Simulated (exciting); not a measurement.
Wanted: the native input for an exciting sodium run.

| Property | Result |
| --- | --- |
| Task | band structure |
| Functional | PBEsol |
| Potentials or basis | all-electron LAPW+lo, shipped species files, valence relativity iora* |
| rgkmax | 9 |
| k mesh | 7 × 7 × 7 |
| Occupations | fermi-dirac, width 0.05 eV |
| Spin | no spin polarisation |
| outputlevel | low |
| gmaxvr (cutoff of density and potential) | 14 1/bohr |
| lmaxapw (and lmaxmat) | 10 |
| lmaxvr | 8 |
| nempty | 10 |
| Valence relativity | iora* |
| epsengy | 1e-05 Ha |
| epspot | 1e-05 Ha |
| maxscl | 60 |
| Muffin-tin radii | Tl 2.3, Br 2.0 bohr |

The system is TlBr.

```xyz
2
Lattice="3.9800 0.0000 0.0000 0.0000 3.9800 0.0000 0.0000 0.0000 3.9800" Properties=species:S:1:pos:R:3 pbc="T T T"
Tl    0.0000    0.0000    0.0000
Br    1.9900    1.9900    1.9900
```

The input as run:

input.xml

```xml
<input>
  <title>TlBr</title>
  <structure speciespath="./" tshift="false">
    <crystal scale="1">
      <basevect>7.521109976011 0.000000000000 0.000000000000</basevect>
      <basevect>0.000000000000 7.521109976011 0.000000000000</basevect>
      <basevect>0.000000000000 0.000000000000 7.521109976011</basevect>
    </crystal>
    <species speciesfile="Tl.xml" rmt="2.3">
      <atom coord="0.000000000000 0.000000000000 0.000000000000"/>
    </species>
    <species speciesfile="Br.xml" rmt="2">
      <atom coord="0.500000000000 0.500000000000 0.500000000000"/>
    </species>
  </structure>
  <groundstate do="fromscratch" ngridk="7 7 7" rgkmax="9" gmaxvr="14" lmaxapw="10" lmaxmat="10" lmaxvr="8" xctype="GGA_PBE_SOL" stype="Fermi Dirac" swidth="0.00183747" nempty="10" ValenceRelativity="iora*" epsengy="1e-05" epspot="1e-05" maxscl="60" outputlevel="low"/>
  <properties>
    <bandstructure>
      <plot1d>
        <path steps="80">
          <point coord="0 0 0" label="G"/>
          <point coord="0 0.5 0" label="X"/>
          <point coord="0.5 0.5 0" label="M"/>
          <point coord="0 0 0" label="G"/>
          <point coord="0.5 0.5 0.5" label="R"/>
          <point coord="0 0.5 0" label="X" breakafter="true"/>
          <point coord="0.5 0.5 0" label="M"/>
          <point coord="0.5 0.5 0.5" label="R"/>
        </path>
      </plot1d>
    </bandstructure>
  </properties>
</input>
```

Potentials or basis: all-electron LAPW+lo, shipped species files, valence relativity iora*.

Run with:

```console
$ OMP_NUM_THREADS=1 exciting_smp
```

Results of the run:

| Property | Result |
| --- | --- |
| Band gap along the path | 1.74 eV, direct |

Caveat: spin-orbit coupling is left out, which moves the levels of the heavy elements.

Wall time 4.2 min on 1 thread of Arm Neoverse V2, with other jobs on the host, peak memory 0.16 GiB.
